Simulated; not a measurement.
## Settings compared: CuAgO₂

The command:

```bash
dft run input.yaml --threads 1 --pin off --max-ram 2560MiB --backend cpu --events-out ev --progress --plain --runs-dir out
```

input.yaml:

```yaml
crystal:
  lattice:
    - [5.87471791, 0.0, 0.0]
    - [0.0, 2.81051424, 0.0]
    - [-1.89149351, 0.0, 5.78497014]
  atoms:
    - { symbol: O, position: [0.2969, 0.504, 0.3561] }
    - { symbol: O, position: [0.7031, 0.004, 0.1439] }
    - { symbol: O, position: [0.7031, 0.496, 0.6439] }
    - { symbol: O, position: [0.2969, 0.996, 0.8561] }
    - { symbol: Cu, position: [0.5, 0.0, 0.5] }
    - { symbol: Cu, position: [0.5, 0.5, 0.0] }
    - { symbol: Ag, position: [0.0, 0.0, 0.0] }
    - { symbol: Ag, position: [0.0, 0.5, 0.5] }
kpoints:
  mp_grid: { grid: [3, 6, 3], shift: [0, 0, 0] }
magnetization:
  spin_polarized: true
scf:
  occupations: { method: fermi_dirac }
hamiltonian:
  pseudopotentials: { kind: paw }
  xc: pbe
  hubbard:
    projectors: all-electron-ortho-atomic
    sites: [{ species: Cu, l: d, u: 1.85, j: 0.67 }]
basis:
  ecutwfc: 420
output:
  forces: true
  stress: true
  eigenvalues: true
```

Origin of the cell: a database entry, scaled a little.

The smearing width isn't typed, so it takes its default of 0.1 eV.

Output of this run (shortened):

```
O: projections on atomic orbitals take those of the free atom [He] 2s2 2p4, of charge +0.00 (hamiltonian.pseudopotentials.projection_atoms); the dataset's partial waves leave at most 1.9e-8 o […]
Cu: projections on atomic orbitals take those of the free atom [Ne] 3s2 3p6 3d10 4s1, of charge +0.00 (hamiltonian.pseudopotentials.projection_atoms); the dataset's partial waves leave at mos […]
Ag: projections on atomic orbitals take those of the free atom [Ar 3d10] 4s2 4p6 4d10 5s1, of charge +0.00 (hamiltonian.pseudopotentials.projection_atoms); the dataset's partial waves leave a […]
Pseudopotentials: kind: paw
Pseudopotential: O, paw, valence charge 6, recommended cutoff 420 eV (normal), O.paw
Pseudopotential: Cu, paw, valence charge 19, recommended cutoff 420 eV (normal), Cu.paw
Pseudopotential: Ag, paw, valence charge 19, recommended cutoff 420 eV (normal), Ag.paw
Functional definition: PBE
  exchange = pbe_x(kappa = kappa, mu = beta*pi^2/3)
  correlation = pbe_c(beta = beta)
Crystal: 8 atoms, lattice volume = 95.516 Å³
Basis set: ecut = 420 eV, 1881 PW (Γ), exchange–correlation on 80×40×90 points (8 copies of the dense FFT grid, shifted against one another)
[… 10 lines left out …]
Initial density: superposition of atomic densities (chi_scale 0.1, normalization cell, long waves kept (reshape's long-wave potential 0.22 eV rms))
Functional: x = pbe(κ = 0.804, μ = 0.219515), c = pbe(β = 0.066725)
SCF iter   1: F=—  HF=-30695.073708 eV  Δρ=6.30e-2  dr2=1.31e1  dr2_m=0.00e0  M=0.000 μB ∫|m|=0.000 μB  defer=16
SCF iter   2: F=—  HF=-30693.611255 eV  Δρ=2.42e-2  dr2=2.01e0  dr2_m=0.00e0  M=0.000 μB ∫|m|=0.000 μB  defer=47
SCF iter   3: F=—  HF=-30693.280997 eV  Δρ=2.31e-2  dr2=1.87e0  dr2_m=0.00e0  M=0.000 μB ∫|m|=0.000 μB  defer=53
SCF iter   4: F=—  HF=-30690.824973 eV  Δρ=7.64e-2  dr2=1.66e0  dr2_m=3.54e0  M=4.059 μB ∫|m|=4.059 μB  defer=53
SCF iter   5: F=—  HF=-30692.632187 eV  Δρ=4.03e-2  dr2=3.85e-1  dr2_m=1.15e0  M=1.303 μB ∫|m|=1.501 μB  defer=76
[… 8 lines left out …]
SCF iter  14: F=—  HF=-30693.226590 eV  Δρ=5.81e-4  dr2=9.23e-4  dr2_m=0.00e0  M=0.000 μB ∫|m|=0.000 μB  defer=49  recentre
SCF iter  15: F=—  HF=-30693.226467 eV  Δρ=2.55e-4  dr2=1.91e-4  dr2_m=0.00e0  M=0.000 μB ∫|m|=0.000 μB  defer=49
SCF iter  16: F=—  HF=-30693.226451 eV  Δρ=1.50e-5  dr2=1.37e-6  dr2_m=0.00e0  M=0.000 μB ∫|m|=0.000 μB  defer=49
SCF iter  17: F=—  HF=-30693.226444 eV  Δρ=9.04e-6  dr2=2.88e-7  dr2_m=0.00e0  M=0.000 μB ∫|m|=0.000 μB  defer=49
SCF iter  18: F=-30693.226445 eV  HF=-30693.226445 eV  Δρ=3.40e-6  dr2=8.92e-8  dr2_m=0.00e0  M=0.000 μB ∫|m|=0.000 μB
SCF 1 converged in 18 iterations: F = -30693.226445 eV  dr2 = 8.92e-8
SCF converged after 18 iterations
Magnetization: 0.0000 μB (50.0000 up, 50.0000 down)
Absolute magnetization: 0.0000 μB (∫|ρ↑−ρ↓|)
Spin contamination: 0.0000 ħ² per cell (⟨S²⟩ above its minimum at these occupations)
Per-site moments (μB) at R_I (Å): [(0.0, 0.770000), (0.0, 0.770000), (0.0, 0.770000), (0.0, 0.770000), (0.0, 0.770000), (0.0, 0.770000), (0.0, 0.899868), (0.0, 0.899868)]
Free energy (F): -30693.226445 eV
Harris-Foulkes:  -30693.226445 eV  (|F-HF|=3.58e-8)
Internal energy: -30693.141437 eV  (E = F + TS)
E sigma→0 (E₀):  -30693.183941 eV
Entropy (-TS):   -0.085007 eV (-10.626 meV/atom)
Fermi energy:    11.547793 eV
--- Per-component energies (eV) ---
  E_band       = -1505.230425
  E_kinetic    = 2340.305480
  E_local      = -15765.007966  (includes V_loc(G=0)·N_el)
  E_nonlocal   = 1125.918010
  E_hartree    = 6858.182784
  E_xc         = -838.530889
  E_vxc        = -1070.216600  (∫ρ·V_xc dr)
  E_hubbard    = 0.746971  (on-site DFT+U / exact-exchange correction)
  E_vhub       = -9.445690  (the Hubbard potential's part of the band-sum identity)
  E_paw        = -11748.158534  (= ΣΔE_a)
  E_vpaw       = -1843.166064  (= ΣTr[D̂ρ^β])
  E_aug_tail   = 0.010161  (compensation charges beyond the density's cutoff)
  E_ewald      = -12666.607454
  E_smearing   = -0.085007  (= −TS)
[… 10 lines left out …]
  atom   5  Cu     0.000000     0.000000     0.000000
  atom   6  Cu     0.000000     0.000000     0.000000
  atom   7  Ag     0.000000    -0.000000    -0.000000
  atom   8  Ag     0.000000     0.000000     0.000000
  max |Σ_I F_I| component: 5.55e-17 eV/Å
--- Stress (GPa, compression-positive) ---
        1.738119       0.000000       1.007334
        0.000000       5.105822      -0.000000
        1.007334      -0.000000       3.625959
  P = ⅓ Tr σ = 3.4900 GPa (34.900 kbar)
Occupation matrices written to <dir>
```

The same input was run again with these changes:

1. `basis.xc_grid` default → 2; `crystal.symmetry` default → { detect: false }
2. `hamiltonian.hubbard` { projectors: all-electron-ortho-atomic, sites: [{ species: Cu, l: d, u: 1.85, j: 0.67 }] } → { sites: [{ species: Cu, l: d, u_eff: 5.0 }], double_counting: fll }
3. `crystal.lattice` scaled; `scf.max_iter` default → 75

```
 run        end  SCF iterations  P (GPa)  max force component (eV/Å)  moment (μB)  ΔE(σ→0) (meV/atom)
base  converged              18     3.49                       0.304         0.00                   0
   1  converged              20     3.49                       0.304         0.00                0.00
   2  converged              25     4.17                       0.467         0.00                   –
   3  converged              16  1822.88                      35.429         0.00                   –
```

Energies are compared only where functional, datasets, charge and starting cell are the same.

Not properties of the system: run 3 (a lattice far too small).

Caveats of the base run: no moments, though an odd count or open d shells may carry them; spin is on but no moment was typed; the k mesh is coarse if the cell is a metal.

The base run ran for 17 s on 1 thread of Intel(R) Xeon(R) Platinum 8488C (Sapphire Rapids), with other jobs on the host, peak memory 0.6 GiB, from the program's own first density.
